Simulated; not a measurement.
Computed with an electronic-structure code, DFT PBE, scalar-relativistic, plane waves, PAW.

Levels along Γ–X–S–Y–Γ–Z–U–R–T–Z | X–U | Y–T | S–R, in eV from the Fermi level, sorted by energy at each point. Points in fractions of the primitive reciprocal vectors: Γ (0.000 0.000 0.000), X (0.500 0.000 0.000), S (0.500 0.500 0.000), Y (0.000 0.500 0.000), Z (0.000 0.000 0.500), U (0.500 0.000 0.500), R (0.500 0.500 0.500), T (0.000 0.500 0.500).
```csv
point,"k (1/Å, with 2π)",band 57,band 58,band 59,band 60,band 61,band 62,band 63
Γ,0.000,-0.12,-0.10,-0.07,0.46,0.49,0.53,0.70
-,0.057,-0.15,-0.12,-0.05,0.46,0.51,0.55,0.61
-,0.115,-0.23,-0.12,-0.06,0.45,0.48,0.54,0.59
-,0.172,-0.33,-0.18,-0.06,0.29,0.54,0.60,0.67
-,0.229,-0.43,-0.29,-0.01,0.16,0.63,0.69,0.78
X,0.286,-0.37,-0.37,0.06,0.06,0.75,0.75,0.80
-,0.489,-0.51,-0.51,-0.16,-0.16,0.66,0.66,0.76
-,0.692,-0.77,-0.77,-0.52,-0.52,0.72,0.72,1.07
-,0.895,-0.93,-0.93,-0.58,-0.58,1.17,1.17,1.78
-,1.097,-0.78,-0.78,-0.47,-0.47,1.98,1.98,2.35
S,1.300,-0.55,-0.55,-0.55,-0.55,2.57,2.57,2.57
-,1.357,-0.62,-0.62,-0.49,-0.49,2.54,2.54,2.58
-,1.415,-0.69,-0.69,-0.45,-0.45,2.50,2.50,2.58
-,1.472,-0.76,-0.76,-0.42,-0.42,2.46,2.46,2.57
-,1.529,-0.81,-0.81,-0.40,-0.40,2.44,2.44,2.56
Y,1.587,-0.82,-0.82,-0.40,-0.40,2.43,2.43,2.55
-,1.789,-0.95,-0.71,-0.53,-0.46,1.92,2.00,2.27
-,1.992,-1.10,-0.73,-0.64,-0.62,1.08,1.39,1.58
-,2.195,-0.85,-0.73,-0.52,-0.40,0.46,0.92,1.08
-,2.397,-0.32,-0.18,-0.06,0.20,0.23,0.41,0.67
Γ,2.600,-0.12,-0.10,-0.07,0.46,0.49,0.53,0.70
-,2.726,-0.17,-0.12,-0.11,0.25,0.42,0.56,0.84
-,2.852,-0.32,-0.26,-0.06,0.01,0.34,0.59,1.16
-,2.978,-0.56,-0.43,-0.29,0.02,0.35,0.56,1.15
-,3.104,-0.60,-0.55,-0.41,-0.12,0.40,0.48,1.09
Z,3.230,-0.60,-0.60,-0.33,-0.33,0.44,0.44,1.26
-,3.287,-0.58,-0.58,-0.33,-0.33,0.43,0.43,1.26
-,3.344,-0.54,-0.54,-0.34,-0.34,0.42,0.42,1.27
-,3.402,-0.50,-0.50,-0.35,-0.35,0.41,0.41,1.27
-,3.459,-0.45,-0.45,-0.37,-0.37,0.40,0.40,1.28
U,3.516,-0.43,-0.43,-0.39,-0.39,0.39,0.39,1.28
-,3.719,-0.57,-0.57,-0.42,-0.42,0.36,0.36,0.62
-,3.921,-0.74,-0.74,-0.54,-0.54,0.31,0.31,0.34
-,4.124,-0.55,-0.55,-0.49,-0.49,0.63,0.63,0.68
-,4.327,-0.50,-0.50,-0.22,-0.22,0.83,0.83,0.97
R,4.530,-0.27,-0.27,-0.27,-0.27,0.97,0.97,0.97
-,4.587,-0.29,-0.29,-0.27,-0.27,0.69,0.69,1.09
-,4.644,-0.34,-0.34,-0.31,-0.31,0.40,0.40,0.99
-,4.702,-0.40,-0.40,-0.38,-0.38,0.14,0.14,0.88
-,4.759,-0.51,-0.51,-0.45,-0.45,-0.02,-0.02,0.81
T,4.816,-0.69,-0.69,-0.47,-0.47,-0.07,-0.07,0.78
-,5.019,-0.61,-0.61,-0.35,-0.35,0.09,0.09,0.76
-,5.221,-0.57,-0.57,-0.44,-0.44,0.32,0.32,0.88
-,5.424,-0.81,-0.81,-0.37,-0.37,0.21,0.21,0.72
-,5.627,-0.64,-0.64,-0.38,-0.38,0.34,0.34,0.81
Z,5.830,-0.60,-0.60,-0.33,-0.33,0.44,0.44,1.26
X,5.830,-0.37,-0.37,0.06,0.06,0.75,0.75,0.80
-,5.955,-0.26,-0.26,-0.01,-0.01,0.70,0.70,0.86
-,6.082,-0.28,-0.28,-0.05,-0.05,0.53,0.53,1.14
-,6.207,-0.42,-0.42,-0.11,-0.11,0.41,0.41,1.40
-,6.333,-0.48,-0.48,-0.26,-0.26,0.39,0.39,1.36
U,6.459,-0.43,-0.43,-0.39,-0.39,0.39,0.39,1.28
Y,6.459,-0.82,-0.82,-0.40,-0.40,2.43,2.43,2.55
-,6.585,-0.69,-0.69,-0.38,-0.38,2.06,2.06,2.43
-,6.711,-0.56,-0.56,-0.27,-0.27,1.45,1.45,1.90
-,6.837,-0.55,-0.55,-0.13,-0.13,0.77,0.77,1.31
-,6.963,-0.61,-0.61,-0.13,-0.13,0.12,0.12,0.91
T,7.089,-0.69,-0.69,-0.47,-0.47,-0.07,-0.07,0.78
S,7.089,-0.55,-0.55,-0.55,-0.55,2.57,2.57,2.57
-,7.215,-0.53,-0.53,-0.53,-0.53,2.37,2.37,2.37
-,7.341,-0.46,-0.46,-0.46,-0.46,1.98,1.98,1.98
-,7.467,-0.37,-0.37,-0.37,-0.37,1.52,1.52,1.52
-,7.593,-0.30,-0.30,-0.30,-0.30,1.13,1.13,1.13
R,7.719,-0.27,-0.27,-0.27,-0.27,0.97,0.97,0.97
```

The cell has space group Pnma, 12 atoms and 120 electrons in the valence of the PAW potentials, and holds 2 elements, among them Nb; it is relaxed at this level.

Cutoff 420 eV, k mesh 4×12×8. No spin polarisation.

Q: Which material gives these bands?

A: Nb$_{2}$C, conventional cell a = 10.965 Å, b = 3.100 Å, c = 4.989 Å, α = 90.00°, β = 90.00°, γ = 90.00°. Other compounds weren't ruled out.

It was relaxed from a Materials Project cell.

Wall times with 12 atoms in the input, where recorded: PBE single point, 4.7 min; PBE cell relaxation, 9 min. They ran on one thread of Arm Neoverse V2. Launch command: `dft run input.yaml --threads 1 --pin off --max-ram 2560MiB --backend cpu --events-out ev --progress --plain --runs-dir out`. This isn't a like-for-like benchmark. The hosts were shared, and the program was a development build.
